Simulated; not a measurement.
# NaIrO3 (Cmcm): settings compared

One crystal, NaIrO3, is run at these levels: PBE, PBEsol; tasks: single point, relaxation of cell and atoms.

Everything below comes from runs of the program. Logs are shortened: lines on timing, memory, paths and dates and some standing lists are left out, and cuts for length are marked.

### Step 1. The structure

It takes space group Cmcm (No. 63, orthorhombic). Conventional cell: a = 3.077 Å, b = 10.144 Å, c = 7.162 Å, α = 90.00°, β = 90.00°, γ = 90.00°. Ir (site symmetry 2/m) has 6 O at 1.94 to 1.98 Å as nearest neighbours. Around Na (site symmetry m2m) lie 8 O at 2.34 to 2.59 Å. O (site symmetry m) is surrounded by 2 Ir at 1.98 Å. Around O (site symmetry m2m) lie 2 Ir at 1.94 Å.

The cell is a database's computed one.

### Step 2. Single point, PBE (strained by -4 %)

Input file input.yaml:

```yaml
crystal:
  lattice:
    - [1.53854133, -5.0720576313, 0.0]
    - [1.53854133, 5.0720576313, 0.0]
    - [0.0, 0.0, 6.8752684144]
  atoms:
    - { symbol: Ir, position: [0.5, 0.5, 0.5] }
    - { symbol: Ir, position: [0.5, 0.5, 0.0] }
    - { symbol: Na, position: [0.75157579, 0.24842421, 0.25] }
    - { symbol: Na, position: [0.24842421, 0.75157579, 0.75] }
    - { symbol: O, position: [0.11590847, 0.88409153, 0.44041875] }
    - { symbol: O, position: [0.88409153, 0.11590847, 0.55958125] }
    - { symbol: O, position: [0.11590847, 0.88409153, 0.05958125] }
    - { symbol: O, position: [0.88409153, 0.11590847, 0.94041875] }
    - { symbol: O, position: [0.42538819, 0.57461181, 0.25] }
    - { symbol: O, position: [0.57461181, 0.42538819, 0.75] }
hamiltonian:
  xc: pbe
  pseudopotentials: { kind: paw }
kpoints:
  mp_grid: { grid: [7, 7, 3] }
scf:
  occupations: { method: fermi_dirac, width: 0.05 }
output:
  forces: true
  stress: true
  eigenvalues: true
```

Potentials or basis: built-in PAW.

The run is started by

```console
$ dft run input.yaml --threads 4 --pin off --max-ram 11264MiB --backend cpu --events-out ev --progress --plain --runs-dir out
```

What it wrote:

```text
Warning: RAYON_NUM_THREADS=4 ignored (pool sized by the plan → 4); use --threads N
Engine: dft, aarch64-unknown-linux-gnu
Pseudopotentials: kind: paw
Pseudopotential: Ir, paw, valence charge 17, recommended cutoff 420 eV (normal), Ir.paw
Pseudopotential: Na, paw, valence charge 9, recommended cutoff 420 eV (normal), Na.paw
Pseudopotential: O, paw, valence charge 6, recommended cutoff 420 eV (normal), O.paw
Functional definition: PBE
  parameter kappa = 0.804
  parameter beta = 0.06672455060314922
  exchange = pbe_x(kappa = kappa, mu = beta*pi^2/3)
  correlation = pbe_c(beta = beta)
Crystal: 10 atoms, lattice volume = 107.303 Å³
Basis set: ecut = 420 eV, 2115 PW (Γ), exchange–correlation on 72×72×96 points (8 copies of the dense FFT grid, shifted against one another)
Bands: 54, of which v1, the nominal top of the filled ones, is band 44 counted from 1 (43 counted from 0)
Symmetry: 8 space group operations
Space group: Cmcm (ITA 63), of the structure as read, at distance tolerance 4.8e-5 Å
k-points: 32 of 147
Non-local potential: Ir, projectors of the file, l = 0: 3, l = 1: 2, l = 2: 2, l = 3: 1
Non-local potential: Na, projectors of the file, l = 0: 3, l = 1: 2, l = 2: 1
Non-local potential: O, projectors of the file, l = 0: 2, l = 1: 2, l = 2: 1
PAW form: soft (Blöchl's): semilocal exchange-correlation on the pseudo side does not see the compensation charge
PAW one-centre angular grid: Ir, 590 points (default); XC on 64 Gauss nodes
PAW one-centre angular grid: Na, 110 points (default); XC on 64 Gauss nodes
PAW one-centre angular grid: O, 110 points (default); XC on 64 Gauss nodes
Initial density: superposition of atomic densities (neutral atoms: chi_scale 0, normalization atom), corrected by the library's trained network
Initial wavefunctions: pseudopotential atomic-orbital guess
Functional: x = pbe(κ = 0.804, μ = 0.2195149727645171), c = pbe(β = 0.06672455060314922)
SCF iter   1: F=—  HF=-30243.519720 eV  |F-HF|=—  |Δ(HF+E_count)|=         —  Δρ=9.29e-3  dr2=5.94e-2  ethr=1.77e-3  ⟨swp⟩=5.8  Hψ=6061  notcnv=0  defer=23
preconditioner: auto → LDOS  [metal: Δε(μ)=0.055 eV  Ē_g=15.201 eV  σ=0.050 eV  W_gap=0.25  n_scr=28 (ndim 8)  ℏωp=29.6 eV  f_vac=0.044  D(μ)=4.73/eV (n_scr^D=46)  β→1.0]
SCF iter   2: F=—  HF=-30243.514080 eV  |F-HF|=—  |Δ(HF+E_count)|=   5.64e-3  Δρ=5.35e-3  dr2=2.01e-2  ethr=6.76e-5  ⟨swp⟩=2.2  Hψ=3587  notcnv=0  defer=116
SCF iter   3: F=—  HF=-30243.506867 eV  |F-HF|=—  |Δ(HF+E_count)|=   7.21e-3  Δρ=7.15e-4  dr2=3.62e-4  ethr=2.28e-5  ⟨swp⟩=2.0  Hψ=3072  notcnv=0  defer=116
SCF iter   4: F=—  HF=-30243.506815 eV  |F-HF|=—  |Δ(HF+E_count)|=   5.22e-5  Δρ=1.57e-4  dr2=2.58e-5  ethr=4.12e-7  ⟨swp⟩=2.0  Hψ=2269  notcnv=0  defer=116
SCF iter   5: F=—  HF=-30243.506582 eV  |F-HF|=—  |Δ(HF+E_count)|=   2.32e-4  Δρ=5.94e-5  dr2=3.33e-6  ethr=2.93e-8  ⟨swp⟩=2.0  Hψ=2270  notcnv=0  defer=116
SCF iter   6: F=—  HF=-30243.506582 eV  |F-HF|=—  |Δ(HF+E_count)|=   9.99e-8  Δρ=2.27e-5  dr2=5.37e-7  ethr=3.79e-9  ⟨swp⟩=2.4  Hψ=2177  notcnv=0  defer=116
SCF iter   7: F=-30243.506582 eV  HF=-30243.506582 eV  |F-HF|=1.11e-8  |Δ(HF+E_count)|=   7.47e-8  Δρ=4.69e-6  dr2=2.32e-8  ethr=1.14e-10  ⟨swp⟩=9.5  Hψ=6471  notcnv=0
SCF 1 converged in 7 iterations: F = -30243.506582 eV  dr2 = 2.32e-8
SCF converged after 7 iterations
Free energy (F): -30243.506582 eV
Harris-Foulkes:  -30243.506582 eV  (|F-HF|=1.11e-8)
Internal energy: -30243.467365 eV  (E = F + TS)
E sigma→0 (E₀):  -30243.486973 eV
Entropy (-TS):   -0.039217 eV (-3.922 meV/atom)
Fermi energy:    10.834736 eV
--- Per-component energies (eV) ---
  E_band       = -909.342132
  E_kinetic    = 2538.430490
  E_local      = -7821.524708  (includes V_loc(G=0)·N_el)
  E_nonlocal   = 665.338092
  E_hartree    = 2862.803026
  E_xc         = -1054.801097
  E_vxc        = -1262.952527  (∫ρ·V_xc dr)
  E_paw        = -19919.669881  (= ΣΔE_a)
  E_vpaw       = -754.260891  (= ΣTr[D̂ρ^β])
  E_aug_tail   = 0.014592  (compensation charges beyond the density's cutoff)
  E_ewald      = -7514.057878
  E_smearing   = -0.039217  (= −TS)
  E_closure    = -0.000000  (closes the sum)
  Σ components = -30243.506582   (vs F -30243.506582, Δ=0.00e0)
--- Forces (eV/Å), atoms counted from 1 ---
  atom   1  Ir    -0.00000000    -0.00000000     0.00000000
  atom   2  Ir    -0.00000000    -0.00000000    -0.00000000
  atom   3  Na     0.00000000     0.02979766     0.00000000
  atom   4  Na     0.00000000    -0.02979766     0.00000000
  atom   5  O      0.00000000    -0.16152853    -0.01898286
  atom   6  O      0.00000000     0.16152853     0.01898286
  atom   7  O      0.00000000    -0.16152853     0.01898286
  atom   8  O      0.00000000     0.16152853    -0.01898286
  atom   9  O      0.00000000     0.77118390     0.00000000
  atom  10  O      0.00000000    -0.77118390     0.00000000
  max |Σ_I F_I| component: 2.08e-17 eV/Å
--- Stress (GPa, compression-positive) ---
        7.414250       0.000000       0.000000
        0.000000       8.906758       0.000000
        0.000000       0.000000      22.733230
  P = ⅓ Tr σ = 13.0181 GPa (130.181 kbar)
--- Band table (eV; the first three rows and the last of 32) ---
  k-point 0: bands = ["-82.8468", "-82.8460", "-40.0500", "-40.0017", "-39.7357", "-39.7331", "-39.5807", "-39.5795", "-39.3325", "-39.3267", "-11.5925", "-11.5799", "-11.5762", "-11.4969", "-11.4417", "-11.4372", "-9.5626", "-8.3192", "-8.2912", "-7.9106", "-7.0432", "-6.7579", "1.5688", "3.2160", "3.4339", "3.5029", "3.5692", "3.7429", "5.3049", "5.7922", "6.6243", "6.6723", "6.7360", "6.9888", "7.6484", "7.7874", "8.1997", "8.3662", "8.6142", "8.8489", "9.0352", "9.4750", "9.7399", "10.8505", "11.1469", "11.5570", "14.4508", "15.1145", "15.2311", "15.4776", "15.8128", "18.9041", "20.3518", "20.6183"]
  k-point 1: bands = ["-82.8466", "-82.8462", "-40.0379", "-40.0137", "-39.7350", "-39.7337", "-39.5804", "-39.5798", "-39.3311", "-39.3282", "-11.5882", "-11.5797", "-11.5602", "-11.5190", "-11.4406", "-11.4384", "-9.2863", "-8.6690", "-8.2098", "-8.0239", "-6.9597", "-6.8194", "2.4013", "3.3215", "3.4667", "3.5344", "3.6068", "3.9006", "4.3598", "5.0461", "5.5997", "6.3911", "7.1335", "7.7329", "7.7524", "8.0520", "8.1704", "8.2764", "8.7655", "8.8329", "9.6309", "9.6884", "9.6906", "11.0064", "11.1395", "11.1570", "14.4264", "14.9733", "15.1436", "15.2020", "16.6766", "18.4595", "19.9822", "21.0284"]
  k-point 2: bands = ["-82.8460", "-82.8453", "-40.0481", "-40.0000", "-39.7620", "-39.7593", "-39.5791", "-39.5780", "-39.3283", "-39.3228", "-11.5831", "-11.5672", "-11.5649", "-11.4950", "-11.4739", "-11.4733", "-9.4315", "-8.1796", "-8.1188", "-7.8696", "-7.2011", "-6.9252", "1.6068", "3.5331", "3.6869", "3.7146", "3.9160", "4.1302", "4.4822", "5.7637", "6.1354", "6.5182", "6.7421", "7.0104", "7.4086", "7.4089", "7.6054", "7.8182", "8.5996", "8.8055", "9.8221", "10.0993", "10.2580", "10.6764", "10.9287", "11.4964", "14.4675", "14.4912", "14.7568", "15.8025", "16.4128", "19.4532", "20.3589", "20.9114"]
  k-point 31: bands = ["-82.8466", "-82.8462", "-40.0377", "-40.0137", "-39.7350", "-39.7337", "-39.5815", "-39.5801", "-39.3302", "-39.3280", "-11.6249", "-11.5883", "-11.5492", "-11.5151", "-11.4405", "-11.4384", "-9.1411", "-8.5720", "-8.2243", "-8.0722", "-7.0945", "-6.9107", "2.4335", "3.5023", "3.5147", "3.5747", "3.9310", "4.0394", "4.3865", "5.0185", "5.6022", "6.3840", "7.1495", "7.6414", "7.6445", "7.7627", "7.8452", "8.2807", "8.3849", "8.4634", "9.5714", "9.6252", "9.6852", "11.0052", "11.1658", "11.2497", "14.5475", "15.2753", "15.3401", "15.5625", "18.0785", "18.8357", "19.0466", "19.9102"]
```

Run time: 2.6 s. Hardware: 4 threads of Arm Neoverse V1, shared host; peak memory 0.52 GiB.

What came out:

```
Free energy            : -30243.5066 eV
Pressure               : 13.0 GPa
Largest force          : 0.771 eV/Å
Band gap on the k mesh : none (metal or under the smearing width)
```

Forces in eV/Å, atoms in the order of the input:
```
Ir   0.000  0.000  0.000
Ir   0.000  0.000  0.000
Na   0.000  0.030  0.000
Na   0.000 -0.030  0.000
O    0.000 -0.162 -0.019
O    0.000  0.162  0.019
O    0.000 -0.162  0.019
O    0.000  0.162 -0.019
O    0.000  0.771  0.000
O    0.000 -0.771  0.000
```

Levels at points of the mesh, in eV from the Fermi level:
| k point | band 40 | band 41 | band 42 | band 43 | band 44 | band 45 | band 46 | band 47 | band 48 | band 49 |
| --- | --- | --- | --- | --- | --- | --- | --- | --- | --- | --- |
| (0.00, 0.00, 0.00) | -1.99 | -1.80 | -1.36 | -1.09 | 0.02 | 0.31 | 0.72 | 3.62 | 4.28 | 4.40 |

Caveat: the pressure holds a Pulay correction of +0.7 GPa for the finite cutoff. Spin-orbit coupling is left out, which matters for the levels of Ir.

### Step 3. Single point, PBE

input.yaml: that of step 2 with these lines changed.

```diff
@@ -4,3 +4,3 @@
     - [1.53854133, 5.0720576313, 0.0]
-    - [0.0, 0.0, 6.8752684144]
+    - [0.0, 0.0, 7.1617379317]
   atoms:
@@ -27 +27,5 @@
   eigenvalues: true
+  write_density: true
+  write_potential: true
+  elf: true
+  volumetric_format: npy
```

Potentials or basis: built-in PAW.

The run is started by

```console
$ dft run input.yaml --threads 4 --pin off --max-ram 11264MiB --backend cpu --events-out ev --progress --plain --runs-dir out
```

Run time: 4.2 s. Hardware: 4 threads of Arm Neoverse V1, shared host; peak memory 0.53 GiB.

Results (log left out):

```yaml
Free_energy: -30243.8530 eV
Pressure: 3.7 GPa
Largest_force: 0.083 eV/Å
Band_gap_on_the_k_mesh: none (metal or under the smearing width)
```

Forces on the atoms (eV/Å):
```
Ir   0.000  0.000  0.000
Ir   0.000  0.000  0.000
Na   0.000  0.030  0.000
Na   0.000 -0.030  0.000
O    0.000  0.023  0.073
O    0.000 -0.023 -0.073
O    0.000  0.023 -0.073
O    0.000 -0.023  0.073
O    0.000 -0.083  0.000
O    0.000  0.083  0.000
```

Stress tensor (GPa, compression positive):
```
3.91 0.00 0.00
0.00 3.90 0.00
0.00 0.00 3.29
```

Levels at points of the mesh, in eV from the Fermi level:
```tsv
k point	band 42	band 43	band 44	band 45	band 46	band 47
(0.00, 0.00, 0.00)	-1.27	-1.00	0.09	0.31	0.56	3.12
```

Caveat: the pressure holds a Pulay correction of +0.6 GPa for the finite cutoff. Spin-orbit coupling is left out, which matters for the levels of Ir.

### Step 4. Relaxation of cell and atoms, PBEsol

input.yaml: that of step 3 with these lines changed.

```diff
@@ -17,3 +17,3 @@
 hamiltonian:
-  xc: pbe
+  xc: pbesol
   pseudopotentials: { kind: paw }
@@ -27,5 +27,5 @@
   eigenvalues: true
-  write_density: true
-  write_potential: true
-  elf: true
-  volumetric_format: npy
+relax:
+  f_tol: 0.01
+  max_steps: 40
+  cell: { stress_tol: 0.05 }
```

The run is started by

```console
$ dft run input.yaml --threads 4 --pin off --max-ram 11264MiB --backend cpu --events-out ev --progress --plain --runs-dir out
```

It took 30 s on 4 threads of Arm Neoverse V1, shared host; peak memory 0.55 GiB.

The run converged. Its results:

| Quantity | Value |
| --- | --- |
| Free energy | -29910.7467 eV |
| Relaxed volume | 11.21 Å³/atom |
| Relaxed cell | a = 5.346 Å, b = 5.346 Å, c = 7.130 Å, α = 90.00°, β = 90.00°, γ = 146.64° |
| Space group after relaxing (to 0.05 Å) | Cmcm (No. 63) |
| Energy gained by relaxing | 3.3 meV/atom |
| Ionic steps | 9 |
| Pressure after relaxing | 0.0 GPa |
| Band gap on the k mesh | none (metal or under the smearing width) |

The path:
```
step  energy change (eV)  largest force (eV/Å)  volume (Å³)
   1              0.0000                0.4335       111.77
   2             -0.0304                0.1055       111.47
   3             -0.0309                0.0331       111.97
   4             -0.0312                0.0158       112.01
   5             -0.0315                0.0059       111.95
   6             -0.0314                0.0015       111.99
   7             -0.0326                0.0017       111.99
   8             -0.0323                0.0010       112.06
   9             -0.0327                0.0011       112.06
```

Final structure:
```cif
data_structure
_symmetry_space_group_name_H-M 'P 1'
_symmetry_Int_Tables_number 1
_cell_length_a 5.3463
_cell_length_b 5.3463
_cell_length_c 7.1302
_cell_angle_alpha 90.000
_cell_angle_beta 90.000
_cell_angle_gamma 146.642
_cell_volume 112.06
loop_
_atom_site_label
_atom_site_type_symbol
_atom_site_fract_x
_atom_site_fract_y
_atom_site_fract_z
_atom_site_occupancy
Ir1 Ir 0.50000 0.50000 0.50000 1
Ir2 Ir 0.50000 0.50000 0.00000 1
Na1 Na 0.75147 0.24853 0.25000 1
Na2 Na 0.24853 0.75147 0.75000 1
O1 O 0.11398 0.88602 0.44295 1
O2 O 0.88602 0.11398 0.55705 1
O3 O 0.11398 0.88602 0.05705 1
O4 O 0.88602 0.11398 0.94295 1
O5 O 0.42817 0.57183 0.25000 1
O6 O 0.57183 0.42817 0.75000 1
```

Levels at points of the mesh, in eV from the Fermi level:
```
           k point  band 42  band 43  band 44  band 45  band 46  band 47
(0.00, 0.00, 0.00)    -1.25    -0.99     0.11     0.31     0.61     3.20
```

Caveat: the plane-wave basis is chosen anew once the cell has moved, so the energies of steps on either side of that aren't comparable; the pressure holds a Pulay correction of +0.7 GPa for the finite cutoff; the PAW data sets come from PBE, with cores solved anew for the run's functional, which leaves a small shift of forces and pressure.

### Step 5. Summary

| task | level | cell | gap on the mesh (eV) | pressure (GPa) | largest force (eV/Å) |
| --- | --- | --- | --- | --- | --- |
| single point | PBE | strained by -4 % | none | 13.0 | 0.77 |
| single point | PBE | as given | none | 3.7 | 0.08 |
| relaxation of cell and atoms | PBEsol | relaxed | none | 0.0 | - |

Alike in all rows: potentials or basis built-in PAW; no spin polarisation; k mesh 7 × 7 × 3; cutoff (eV) 420; smearing fermi-dirac 0.05 eV.

Caveats: the plane-wave basis is chosen anew once the cell has moved, so the energies of steps on either side of that aren't comparable (some runs); the PAW data sets come from PBE, with cores solved anew for the run's functional, which leaves a small shift of forces and pressure (some runs).

Absolute energies hang on the potentials; compare differences alone.
